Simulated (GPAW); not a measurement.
Crystal: AgI.

```
CELL_PARAMETERS angstrom
3.85500 0.00000 0.00000
0.00000 3.85500 0.00000
0.00000 0.00000 3.85500
ATOMIC_POSITIONS crystal
I 0.50000 0.50000 0.50000
Ag 0.00000 0.00000 0.00000
```

Measurements of this composition are mostly on another form, of space group No. 229.

Base run:

| Quantity | Value |
| --- | --- |
| Program | GPAW 26.7.0 |
| Functional | RPBE |
| Potentials or basis | the program's PAW data sets (release 1.2.1) made for this functional |
| Cutoff | 600 eV |
| Basis | pw |
| k mesh | 7 × 7 × 7 |
| Occupations | gaussian, width 0.05 eV |
| Spin | no spin polarisation |

Its results: band gap on the k mesh 0.16 eV, indirect (least direct gap 1.05 eV); pressure 2.3 GPa.

The run is repeated on the same cell with these changes: functional from RPBE to LDA; occupations from gaussian, width 0.05 eV to gaussian, width 0.1 eV. What comes out?

Band gap on the k mesh none (metal or under the smearing width); pressure -4.8 GPa.

Caveats: spin-orbit coupling is left out, which moves the levels of the heavy elements (some runs); an odd mesh through Γ misses points on the zone boundary, where band edges often lie (some runs).

Wall times with 2 atoms in the input: LDA single point, 16 s; RPBE single point, 16 s. They ran on one thread of Arm Neoverse V1. Each time covers all that its run computed. The hosts were shared, so the times are rough.
